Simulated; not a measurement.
The system is LaS, a slab with vacuum.

```xyz
4
Lattice="4.0755 0.0000 0.0000 0.0000 4.0755 0.0000 0.0000 0.0000 10.6003" Properties=species:S:1:pos:R:3 pbc="T T T"
La    2.0378    0.0000    4.0112
La    0.0000    2.0378    6.5890
S     0.0000    2.0378    3.6617
S     2.0378    0.0000    6.9385
```

* Program: an electronic-structure code
* Task: single point
* Functional: PBE
* Potentials or basis: built-in PAW
* Cutoff: 420 eV (not typed: the program's choice for these potentials)
* k mesh: 7 × 7 × 3
* Occupations: fermi-dirac, width 0.05 eV
* Spin: no spin polarisation

On this cell: largest force 0.023 eV/Å; band gap on the k mesh none (metal or under the smearing width).

The same run follows on a disturbed copy (atoms moved at random, drawn with an rms of 0.05 Å):

```xyz
4
Lattice="4.0755 0.0000 0.0000 0.0000 4.0755 0.0000 0.0000 0.0000 10.6003" Properties=species:S:1:pos:R:3 pbc="T T T"
La    2.0437   -0.0344    4.0243
La   -0.0125    2.0671    6.5701
S    -0.0551    2.0472    3.6574
S     2.0271   -0.0328    6.9446
```

Task: What does the disturbed cell give?

Result: The energy (extrapolated to zero smearing) moves by +7.3 meV/atom; largest force 0.477 eV/Å; band gap on the k mesh none (metal or under the smearing width).

Forces in eV/Å, atoms in the order of the input:
```
La  -0.364  0.299 -0.076
La   0.007 -0.404  0.116
S    0.354 -0.232 -0.035
S    0.003  0.337 -0.005
```

Stress tensor (GPa, compression positive):
```
 0.35 -0.08 -0.09
-0.08  0.33  0.04
-0.09  0.04  0.25
```

Of two timed runs behind this (PBE single point; inputs of 4 atoms), the shorter needed 6.3 s of wall time and the longer 28 s, on 2 threads of Intel Xeon at 2.5 GHz (Skylake/Cascade Lake). Launch command: `dft run input.yaml --threads 2 --pin off --max-ram 5120MiB --backend cpu --events-out ev --progress --plain --runs-dir out`. The hosts were shared, so the times are rough. The program was a development build.
